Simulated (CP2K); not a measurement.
Write the native input for CP2K 2026.2 that does the following.

```
Task                                   : band structure
Functional                             : LDA
Potentials or basis                    : GTH_POTENTIALS Nb GTH-PADE-q13, Ti GTH-PADE-q12; TZVP-MOLOPT-PBE-GTH basis
Density cutoff                         : 6123 eV
k mesh                                 : 10 × 10 × 6
Occupations                            : fermi-dirac, width 0.01 eV
Spin                                   : no spin polarisation
SCF solver                             : diagonalisation with k points
Quickstep method                       : GPW
EPS_DEFAULT                            : 1.0E-9
EPS_SCF                                : 1.0E-6
MAX_SCF                                : 100
SCF_GUESS                              : ATOMIC
k points reduced by the point group    : yes
Mesh centred on Gamma                  : yes
CHOLESKY                               : OFF
EPS_EIGVAL                             : 1.0E-7
MIXING METHOD                          : BROYDEN_MIXING
MIXING ALPHA                           : 0.4
NBUFFER                                : 8
NGRIDS                                 : 4
Basis sets                             : Nb TZVP-MOLOPT-PBE-GTH-q13, Ti TZVP-MOLOPT-PBE-GTH-q12
Potentials                             : Nb GTH-PADE-q13 of GTH_POTENTIALS, Ti GTH-PADE-q12 of GTH_POTENTIALS
ADDED_MOS                              : [16]
Points a segment of the path (NPOINTS) : 8
Bands added on the path                : 6
REL_CUTOFF (Ry)                        : 60 Ry
MIXING BETA (1/bohr)                   : 1.5 1/bohr
CUTOFF of the grids                    : 450 Ry
```

Crystal: TiNb.

```
CELL_PARAMETERS angstrom
2.84011 0.00000 0.00000
-0.94378 2.67871 0.00000
0.00000 0.00000 4.64595
ATOMIC_POSITIONS crystal
Nb 0.00000 0.00000 0.00000
Ti 0.50000 0.50000 0.50000
```

The cell comes from a database or a generator and needn't be the stable form of this composition.

One way to write it, as run:

tinb_bands.inp

```
&GLOBAL
  PROJECT tinb_bands
  RUN_TYPE ENERGY_FORCE
  PRINT_LEVEL LOW
&END GLOBAL
&FORCE_EVAL
  METHOD QS
  STRESS_TENSOR ANALYTICAL
  &DFT
    BASIS_SET_FILE_NAME BASIS_MOLOPT_UZH
    POTENTIAL_FILE_NAME GTH_POTENTIALS
    &MGRID
      CUTOFF 450
      REL_CUTOFF 60
      NGRIDS 4
    &END MGRID
    &QS
      METHOD GPW
      EPS_DEFAULT 1.0E-9
    &END QS
    &KPOINTS
      SCHEME MONKHORST-PACK 10 10 6
      GAMMA_CENTERED T
      SYMMETRY T
      SYMMETRY_BACKEND SPGLIB
    &END KPOINTS
    &SCF
      SCF_GUESS ATOMIC
      EPS_SCF 1.0E-6
      MAX_SCF 100
      ADDED_MOS 16
      CHOLESKY OFF
      EPS_EIGVAL 1.0E-7
      &DIAGONALIZATION ON
        ALGORITHM STANDARD
      &END DIAGONALIZATION
      &MIXING ON
        METHOD BROYDEN_MIXING
        ALPHA 0.4
        BETA 1.5
        NBUFFER 8
      &END MIXING
      &SMEAR ON
        METHOD FERMI_DIRAC
        ELECTRONIC_TEMPERATURE [K] 116.045
      &END SMEAR
    &END SCF
    &XC
      &XC_FUNCTIONAL
        &LDA_X
        &END LDA_X
        &LDA_C_PW
        &END LDA_C_PW
      &END XC_FUNCTIONAL
    &END XC
    &PRINT
      &KPOINTS ON
      &END KPOINTS
      &MULLIKEN ON
      &END MULLIKEN
      &MO ON
        ENERGIES T
        OCCUPATION_NUMBERS T
        &EACH
          QS_SCF 0
        &END EACH
        ADD_LAST NUMERIC
      &END MO
      &BAND_STRUCTURE
        FILE_NAME bands.bs
        ADDED_MOS 6
        &KPOINT_SET
          UNITS B_VECTOR
          NPOINTS 8
          SPECIAL_POINT GAMMA 0.00000000 0.00000000 0.00000000
          SPECIAL_POINT X 0.37528977 0.37528977 0.00000000
          SPECIAL_POINT S 0.00000000 0.50000000 0.00000000
          SPECIAL_POINT R 0.00000000 0.50000000 0.50000000
          SPECIAL_POINT A 0.37528977 0.37528977 0.50000000
          SPECIAL_POINT Z 0.00000000 0.00000000 0.50000000
          SPECIAL_POINT GAMMA 0.00000000 0.00000000 0.00000000
          SPECIAL_POINT Y -0.50000000 0.50000000 0.00000000
          SPECIAL_POINT X1 -0.37528977 0.62471023 0.00000000
          SPECIAL_POINT A1 -0.37528977 0.62471023 0.50000000
          SPECIAL_POINT T -0.50000000 0.50000000 0.50000000
          SPECIAL_POINT Y -0.50000000 0.50000000 0.00000000
        &END KPOINT_SET
        &KPOINT_SET
          UNITS B_VECTOR
          NPOINTS 8
          SPECIAL_POINT Z 0.00000000 0.00000000 0.50000000
          SPECIAL_POINT T -0.50000000 0.50000000 0.50000000
        &END KPOINT_SET
      &END BAND_STRUCTURE
    &END PRINT
  &END DFT
  &SUBSYS
    &CELL
      A 2.8401109569 0.0000000000 0.0000000000
      B -0.9437797360 2.6787142546 0.0000000000
      C 0.0000000000 0.0000000000 4.6459459700
      PERIODIC XYZ
    &END CELL
    &COORD
      Nb  0.0000000000 0.0000000000 0.0000000000
      Ti  0.9481656104 1.3393571273 2.3229729850
    &END COORD
    &KIND Nb
      BASIS_SET TZVP-MOLOPT-PBE-GTH-q13
      POTENTIAL GTH-PADE-q13
    &END KIND
    &KIND Ti
      BASIS_SET TZVP-MOLOPT-PBE-GTH-q12
      POTENTIAL GTH-PADE-q12
    &END KIND
    &PRINT
      &ATOMIC_COORDINATES ON
      &END ATOMIC_COORDINATES
      &CELL ON
      &END CELL
    &END PRINT
  &END SUBSYS
  &PRINT
    &FORCES ON
    &END FORCES
    &STRESS_TENSOR ON
    &END STRESS_TENSOR
  &END PRINT
&END FORCE_EVAL
```

Potentials or basis: GTH_POTENTIALS Nb GTH-PADE-q13, Ti GTH-PADE-q12; TZVP-MOLOPT-PBE-GTH basis.

Command:

```sh
$ OMP_NUM_THREADS=1 cp2k.psmp -i tinb_bands.inp -o tinb_bands.out
```

It gave:

```yaml
Pressure: -9.9 GPa
Band_gap_on_the_k_mesh: none (metal or under the smearing width)
Mulliken_charges: Nb -0.48; Ti +0.48 e
```

Caveat: Mulliken charges move with the basis; the basis of atomic orbitals isn't converged, which shifts pressures, moduli and gaps.

Wall time 86 s on 1 thread of Arm Neoverse V2, with other jobs on the host, peak memory 0.38 GiB.
